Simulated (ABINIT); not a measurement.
The system is Si.

```
Si
1.0
    -2.37137    2.37137    1.32927
     2.37137   -2.37137    1.32927
     2.37137    2.37137   -1.32927
Si
2
Direct
  0.50000 0.50000 0.00000
  0.25000 0.75000 0.50000
```

This isn't the form of Si at room conditions, which is diamond.

Base run:

| Property | Result |
| --- | --- |
| Program | ABINIT 10.8.3 (patched build) |
| Functional | PW91 |
| Potentials or basis | JTH PAW PBE v2.0 |
| Cutoff | 490 eV |
| k mesh | 11 × 11 × 11 |
| Occupations | fermi-dirac, width 0.05 eV |
| Spin | no spin polarisation |

Its results: band gap on the k mesh none (metal or under the smearing width); pressure 3.9 GPa.

The run is repeated on the same cell with these changes: functional from PW91 to BLYP. What comes out?

Band gap on the k mesh none (metal or under the smearing width); pressure 10.6 GPa.

BLYP binds less tightly than PW91, so the same cell stands under more pressure.

Caveats: the PAW data sets were made with another functional, which shifts forces and pressure a little.

Wall times with 2 atoms in the input: BLYP single point, 22 s; PW91 single point, 24 s. They ran on one thread of Arm Neoverse V2. Launch command: `abinit run.abi > log 2>&1`. The times give a sense of scale, and aren't a controlled comparison. The hosts were shared with other jobs, which can slow a run.
